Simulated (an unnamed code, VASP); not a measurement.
## SiC (P6_3mc): VASP beside the unnamed code

Aim: how closely do two programs agree when they are given the same cell, functional and k mesh? The cell is taken from a series of runs on this material, whose earlier steps may have relaxed, scaled, displaced or heated it; both programs get it as it stands.

Calculated with the unnamed code; plane waves, with VASP 6.6.1 beside it; PBEsol.

## Step 1: The starting structure

It takes space group Cmc2_1 (No. 36, orthorhombic). The conventional cell has a = 3.079 Å, b = 5.333 Å, c = 15.108 Å, α = 90.00°, β = 90.00°, γ = 90.00°. Nearest to Si lie 4 C at 1.88 to 1.89 Å. Si has 4 C at 1.88 to 1.89 Å nearest. Nearest to C lie 4 Si at 1.88 to 1.89 Å. C has 4 Si at 1.88 to 1.89 Å nearest. Nearest to C lie 4 Si at 1.88 to 1.89 Å. Farther neighbours are not listed.

As a file:

```
Si C
1.0
     3.07885    0.00000    0.00000
    -1.53943    2.66636    0.00000
     0.00000    0.00000   15.10825
Si C
6 6
Direct
  0.33485 0.66504 0.83295
  0.66504 0.33485 0.33295
  0.66684 0.33302 0.66644
  0.33302 0.66684 0.16644
  0.00135 0.99885 0.99966
  0.99885 0.00135 0.49966
  0.33402 0.66581 0.70807
  0.66581 0.33402 0.20807
  0.66600 0.33428 0.54153
  0.33428 0.66600 0.04153
  0.00211 0.99784 0.87444
  0.99784 0.00211 0.37444
```

## Step 2: VASP: single point, PBEsol

With cell and atoms fixed, the geometry can't cause a difference; cores, projectors, grids and the points listed under the comparison can.

Lines of VASP's logs that name or quote its potential files are left out.

Input file INCAR:

```
SYSTEM = SiC
PREC = Accurate
ENCUT = 520
EDIFF = 1E-06
NELM = 120
ISMEAR = 0
SIGMA = 0.01
LREAL = .FALSE.
ALGO = Normal
GGA = PS
NBANDS = 36
LORBIT = 11
LWAVE = .FALSE.
LCHARG = .FALSE.
ISIF = 2
ISYM = 2
LASPH = .TRUE.
GGA_COMPAT = .FALSE.
EFERMI = MIDGAP
KPAR = 8
```

Input file POSCAR:

```
SiC
1.0
    3.0788500836      0.0000000000      0.0000000000
   -1.5394250418      2.6663623869      0.0000000000
    0.0000000000      0.0000000000     15.1082490000
Si C
6 6
Direct
    0.3348540260      0.6650362919      0.8329513850
    0.6650362919      0.3348540260      0.3329513850
    0.6668354716      0.3330178948      0.6664416286
    0.3330178948      0.6668354716      0.1664416286
    0.0013517507      0.9988501055      0.9996644917
    0.9988501055      0.0013517507      0.4996644917
    0.3340155059      0.6658103682      0.7080696594
    0.6658103682      0.3340155059      0.2080696594
    0.6660007490      0.3342782088      0.5415344729
    0.3342782088      0.6660007490      0.0415344729
    0.0021075139      0.9978421136      0.8744403624
    0.9978421136      0.0021075139      0.3744403624
```

Input file KPOINTS:

```
Points of the shifted mesh
72
Reciprocal
 0.0833333333  0.0833333333  0.2500000000 1
 0.0833333333  0.0833333333  0.7500000000 1
 0.0833333333  0.2500000000  0.2500000000 1
 0.0833333333  0.2500000000  0.7500000000 1
 0.0833333333  0.4166666667  0.2500000000 1
 0.0833333333  0.4166666667  0.7500000000 1
 0.0833333333  0.5833333333  0.2500000000 1
 0.0833333333  0.5833333333  0.7500000000 1
 0.0833333333  0.7500000000  0.2500000000 1
 0.0833333333  0.7500000000  0.7500000000 1
 0.0833333333  0.9166666667  0.2500000000 1
 0.0833333333  0.9166666667  0.7500000000 1
 0.2500000000  0.0833333333  0.2500000000 1
 0.2500000000  0.0833333333  0.7500000000 1
 0.2500000000  0.2500000000  0.2500000000 1
 0.2500000000  0.2500000000  0.7500000000 1
 0.2500000000  0.4166666667  0.2500000000 1
 0.2500000000  0.4166666667  0.7500000000 1
 0.2500000000  0.5833333333  0.2500000000 1
 0.2500000000  0.5833333333  0.7500000000 1
 0.2500000000  0.7500000000  0.2500000000 1
 0.2500000000  0.7500000000  0.7500000000 1
 0.2500000000  0.9166666667  0.2500000000 1
 0.2500000000  0.9166666667  0.7500000000 1
 0.4166666667  0.0833333333  0.2500000000 1
 0.4166666667  0.0833333333  0.7500000000 1
 0.4166666667  0.2500000000  0.2500000000 1
 0.4166666667  0.2500000000  0.7500000000 1
 0.4166666667  0.4166666667  0.2500000000 1
 0.4166666667  0.4166666667  0.7500000000 1
 0.4166666667  0.5833333333  0.2500000000 1
 0.4166666667  0.5833333333  0.7500000000 1
 0.4166666667  0.7500000000  0.2500000000 1
 0.4166666667  0.7500000000  0.7500000000 1
 0.4166666667  0.9166666667  0.2500000000 1
 0.4166666667  0.9166666667  0.7500000000 1
 0.5833333333  0.0833333333  0.2500000000 1
 0.5833333333  0.0833333333  0.7500000000 1
 0.5833333333  0.2500000000  0.2500000000 1
 0.5833333333  0.2500000000  0.7500000000 1
 0.5833333333  0.4166666667  0.2500000000 1
 0.5833333333  0.4166666667  0.7500000000 1
 0.5833333333  0.5833333333  0.2500000000 1
 0.5833333333  0.5833333333  0.7500000000 1
 0.5833333333  0.7500000000  0.2500000000 1
 0.5833333333  0.7500000000  0.7500000000 1
 0.5833333333  0.9166666667  0.2500000000 1
 0.5833333333  0.9166666667  0.7500000000 1
 0.7500000000  0.0833333333  0.2500000000 1
 0.7500000000  0.0833333333  0.7500000000 1
 0.7500000000  0.2500000000  0.2500000000 1
 0.7500000000  0.2500000000  0.7500000000 1
 0.7500000000  0.4166666667  0.2500000000 1
 0.7500000000  0.4166666667  0.7500000000 1
 0.7500000000  0.5833333333  0.2500000000 1
 0.7500000000  0.5833333333  0.7500000000 1
 0.7500000000  0.7500000000  0.2500000000 1
 0.7500000000  0.7500000000  0.7500000000 1
 0.7500000000  0.9166666667  0.2500000000 1
 0.7500000000  0.9166666667  0.7500000000 1
 0.9166666667  0.0833333333  0.2500000000 1
 0.9166666667  0.0833333333  0.7500000000 1
 0.9166666667  0.2500000000  0.2500000000 1
 0.9166666667  0.2500000000  0.7500000000 1
 0.9166666667  0.4166666667  0.2500000000 1
 0.9166666667  0.4166666667  0.7500000000 1
 0.9166666667  0.5833333333  0.2500000000 1
 0.9166666667  0.5833333333  0.7500000000 1
 0.9166666667  0.7500000000  0.2500000000 1
 0.9166666667  0.7500000000  0.7500000000 1
 0.9166666667  0.9166666667  0.2500000000 1
 0.9166666667  0.9166666667  0.7500000000 1
```

The projector-augmented-wave data sets are Si and C (PBE family, release 64).

Command:

```bash
> mpirun -np 8 vasp_std
```

Numbers of over 12 decimals in the logs are rounded to 6 here.

The program printed:

```text
[banner, memory and clock lines left out]
running    8 mpi-ranks, on    1 nodes
 distrk:  each k-point on    1 cores,    8 groups
 distr:  one band on    1 cores,    1 groups

 POSCAR found type information on POSCAR SiC
 POSCAR found :  2 types and      12 ions
|                                                                             |
|           W    W    AA    RRRRR   N    N  II  N    N   GGGG   !!!           |
|           W    W   A  A   R    R  NN   N  II  NN   N  G    G  !!!           |
|           W    W  A    A  R    R  N N  N  II  N N  N  G       !!!           |
|           W WW W  AAAAAA  RRRRR   N  N N  II  N  N N  G  GGG   !            |
|           WW  WW  A    A  R   R   N   NN  II  N   NN  G    G                |
|           W    W  A    A  R    R  N    N  II  N    N   GGGG   !!!           |
|                                                                             |
|     For optimal performance we recommend to set                             |
|       NCORE = 2 up to number-of-cores-per-socket                            |
|     NCORE specifies how many cores store one orbital (NPAR=cpu/NCORE).      |
|     This setting can greatly improve the performance of VASP for DFT.       |
|     The default, NCORE=1 might be grossly inefficient on modern             |
|     multi-core architectures or massively parallel machines. Do your        |
|     Unfortunately you need to use the default for GW and RPA                |
|     calculations (for HF NCORE is supported but not extensively tested      |
|     yet).                                                                   |
|                                                                             |

|                                                                             |
|               ----> ADVICE to this user running VASP <----                  |
|                                                                             |
|     You enforced a specific xc type in the INCAR file but a different       |
|     [... a line on the potential file left out ...]
|     I HOPE YOU KNOW WHAT YOU ARE DOING!                                     |
|                                                                             |

 LDA part: xc-table for (Slater+PW92), standard interpolation
 POSCAR, INCAR and KPOINTS ok, starting setup
 FFT: planning ... GRIDC
 FFT: planning ... GRID_SOFT
 FFT: planning ... GRID
 WAVECAR not read
 entering main loop
       N       E                     dE             d eps       ncg     rms          rms(c)
DAV:   1     0.119258866612E+03    0.11926E+03   -0.21736E+04  5184   0.119E+03
DAV:   2    -0.944203538787E+02   -0.21368E+03   -0.20047E+03  6720   0.211E+02
DAV:   3    -0.106126547822E+03   -0.11706E+02   -0.11625E+02  6836   0.466E+01
DAV:   4    -0.106299224803E+03   -0.17268E+00   -0.17228E+00  6624   0.650E+00
DAV:   5    -0.106302814986E+03   -0.35902E-02   -0.35875E-02  6596   0.893E-01    0.214E+01
DAV:   6    -0.959485207385E+02    0.10354E+02   -0.29633E+01  6452   0.200E+01    0.977E+00
DAV:   7    -0.956009574920E+02    0.34756E+00   -0.31135E+00  6756   0.665E+00    0.397E+00
DAV:   8    -0.955258771875E+02    0.75080E-01   -0.21659E-01  6256   0.182E+00    0.119E+00
DAV:   9    -0.955152862031E+02    0.10591E-01   -0.27453E-02  6488   0.722E-01    0.170E-01
DAV:  10    -0.955156071463E+02   -0.32094E-03   -0.15770E-03  6396   0.180E-01    0.869E-02
DAV:  11    -0.955156332123E+02   -0.26066E-04   -0.11128E-04  6512   0.596E-02    0.147E-02
DAV:  12    -0.955156322142E+02    0.99810E-06   -0.71071E-06  6580   0.124E-02
   1 F= -.95515632E+02 E0= -.95515632E+02  d E =0.000000E+00
```

OUTCAR, selected parts (step 2):

```text
ion  position               nearest neighbor table
   1  0.335  0.665  0.833-  11 1.88  11 1.89  11 1.89   7 1.89   3 3.08   5 3.08   3 3.08   3 3.08
                             5 3.08   5 3.08
   2  0.665  0.335  0.333-  12 1.88  12 1.89  12 1.89   8 1.89   4 3.08   6 3.08   4 3.08   4 3.08
                             6 3.08   6 3.08
   3  0.667  0.333  0.666-   7 1.88   7 1.89   7 1.89   9 1.89   1 3.08   6 3.08   1 3.08   1 3.08
                             6 3.09   6 3.09
   4  0.333  0.667  0.166-   8 1.88   8 1.89   8 1.89  10 1.89   2 3.08   5 3.08   2 3.08   2 3.08
                             5 3.09   5 3.09
   5  0.001  0.999  1.000-  10 1.88  10 1.89  10 1.89  11 1.89   4 3.08   1 3.08   1 3.08   1 3.08
                             4 3.09   4 3.09
   6  0.999  0.001  0.500-   9 1.88   9 1.89   9 1.89  12 1.89   3 3.08   2 3.08   2 3.08   2 3.08
                             3 3.09   3 3.09
   7  0.334  0.666  0.708-   3 1.88   1 1.89   3 1.89   3 1.89
   8  0.666  0.334  0.208-   4 1.88   2 1.89   4 1.89   4 1.89
   9  0.666  0.334  0.542-   6 1.88   3 1.89   6 1.89   6 1.89
  10  0.334  0.666  0.042-   5 1.88   4 1.89   5 1.89   5 1.89
  11  0.002  0.998  0.874-   1 1.88   1 1.89   1 1.89   5 1.89
  12  0.998  0.002  0.374-   2 1.88   2 1.89   2 1.89   6 1.89

  LATTYP: Found a hexagonal cell.
 ALAT       =     3.0788500836
 C/A-ratio  =     4.9071077155

 Subroutine GETGRP returns: Found  2 space group operations
 (whereof  1 operations were pure point group operations)

The static configuration has the point symmetry C_1 .
 The point group associated with its full space group is C_1h.

   k-points           NKPTS =     72   k-points in BZ     NKDIM =     72   number of bands    NBANDS=     36

   dimension x,y,z NGX =    24 NGY =   24 NGZ =  112
   dimension x,y,z NGXF=    48 NGYF=   48 NGZF=  224

   ENCUT  =  520.0 eV  38.22 Ry    6.18 a.u.   5.72  5.72 28.09*2*pi/ulx,y,z

   NELECT =      48.0000    total number of electrons

 k-points in reciprocal lattice and weights: Points of the shifted mesh
   0.08333333  0.08333333  0.25000000       0.014
   0.08333333  0.08333333  0.75000000       0.014
   0.08333333  0.25000000  0.25000000       0.014
   0.08333333  0.25000000  0.75000000       0.014
   0.08333333  0.41666667  0.25000000       0.014
   0.08333333  0.41666667  0.75000000       0.014
   0.08333333  0.58333333  0.25000000       0.014
   0.08333333  0.58333333  0.75000000       0.014
   0.08333333  0.75000000  0.25000000       0.014
[...]
0.91666667  0.91666667  0.25000000       0.014
   0.91666667  0.91666667  0.75000000       0.014

 average (electrostatic) potential at core
       1 -80.0777       2 -80.0777       3 -80.0958       4 -80.0958       5 -80.1431
       6 -80.1431       7 -44.9301       8 -44.9301       9 -44.9918      10 -44.9918
      11 -44.9157      12 -44.9157

 E-fermi :   9.1406

 k-point     1 :       0.0833    0.0833    0.2500
  band No.  band energies     occupation
    ...
     20       7.2512      2.00000
     21       7.2685      2.00000
     22       7.5004      2.00000
     23       7.7080      2.00000
     24       7.8428      2.00000
     25      13.6501      0.00000
     26      13.6944      0.00000
     27      13.8827      0.00000
     28      13.9773      0.00000
     29      14.2165      0.00000
    ...

 k-point     2 :       0.0833    0.0833    0.7500
  band No.  band energies     occupation
    ...
     20       7.2514      2.00000
     21       7.2683      2.00000
     22       7.5000      2.00000
     23       7.7081      2.00000
     24       7.8429      2.00000
     25      13.6501      0.00000
     26      13.6944      0.00000
     27      13.8824      0.00000
     28      13.9776      0.00000
     29      14.2165      0.00000
    ...

 k-point     3 :       0.0833    0.2500    0.2500
  band No.  band energies     occupation
    ...
     20       6.1389      2.00000
     21       6.3533      2.00000
     22       6.8299      2.00000
     23       7.0134      2.00000
     24       7.2641      2.00000
     25      11.7053      0.00000
     26      11.7839      0.00000
     27      12.5893      0.00000
     28      12.9045      0.00000
     29      13.7236      0.00000
    ...

  Total        0.2503551      0.1673391      0.3535545     -0.0718939     -0.0012210     -0.0007049
  in kB        3.2340382      2.1616541      4.5671488     -0.9287119     -0.0157727     -0.0091064
  external PRESSURE =       3.3209470 kB  Pullay stress =       0.0000000 kB

  energy-cutoff  :      520.00
  volume of cell :      124.03
      direct lattice vectors                 reciprocal lattice vectors
     3.078850084  0.000000000  0.000000000     0.324796587  0.187521397  0.000000000
    -1.539425042  2.666362387  0.000000000     0.000000000  0.375042794  0.000000000
     0.000000000  0.000000000 15.108249000     0.000000000  0.000000000  0.066189007

 POSITION                                       TOTAL-FORCE (eV/Angst)
 -----------------------------------------------------------------------------------
      0.00719      1.77323     12.58444         0.035316     -0.018554      0.027987
      1.53206      0.89284      5.03031        -0.033726      0.021308      0.027987
      1.54043      0.88795     10.06877         0.031564     -0.017319      0.028892
     -0.00123      1.77803      2.51464        -0.030781      0.018675      0.028892
     -1.53349      2.66330     15.10318        -0.030403      0.018571      0.025655
      3.07323      0.00360      7.54906         0.031285     -0.017044      0.025655
      0.00342      1.77529     10.69769        -0.035570      0.021851     -0.033834
      1.53574      0.89061      3.14357         0.036708     -0.019879     -0.033834
      1.53592      0.89131      8.18164        -0.025228      0.010438     -0.016430
      0.00393      1.77580      0.62751         0.021653     -0.016629     -0.016430
     -1.52961      2.66061     13.21126        -0.063018      0.035439     -0.032271
      3.06896      0.00562      5.65714         0.062200     -0.036856     -0.032271
 -----------------------------------------------------------------------------------
    total drift:                                0.000000      0.000000      0.000300

  FREE ENERGIE OF THE ION-ELECTRON SYSTEM (eV)
  ---------------------------------------------------
  free  energy   TOTEN  =       -95.5156322142 eV

  energy  without entropy=      -95.5156322142  energy(sigma->0) =      -95.51563221

 total charge
# of ion       s       p       d       tot
------------------------------------------
    1        0.709   0.971   0.000   1.680
    2        0.709   0.971   0.000   1.680
    3        0.709   0.974   0.000   1.682
    4        0.709   0.974   0.000   1.682
    5        0.709   0.972   0.000   1.681
    6        0.709   0.972   0.000   1.681
    7        0.833   1.700   0.000   2.533
    8        0.833   1.700   0.000   2.533
    9        0.833   1.699   0.000   2.532
   10        0.833   1.699   0.000   2.532
   11        0.834   1.700   0.000   2.534
   12        0.834   1.700   0.000   2.534
--------------------------------------------------
tot          9.254  16.033   0.000  25.286

[... 3 further parts left out ...]
```

The run ends at a pressure of 0.33 GPa, with forces up to 0.079 eV/Å.

(Continued in part 2 of 2.)

[Lines on the potential files, build, host, timing and source positions are cut from VASP's logs without a mark.]

[Logs are printed without paths, hosts, clocks, repeated set-up lines and the standing remarks that a program may print on its own settings, such as how far it seeks lower states.]

[Hosts, paths, dates, database ids (printed as entryN), source tags and the programs' standing remarks are cut or masked in the printed files.]

[VASP runs that did not converge can be left out without a line of their own.]
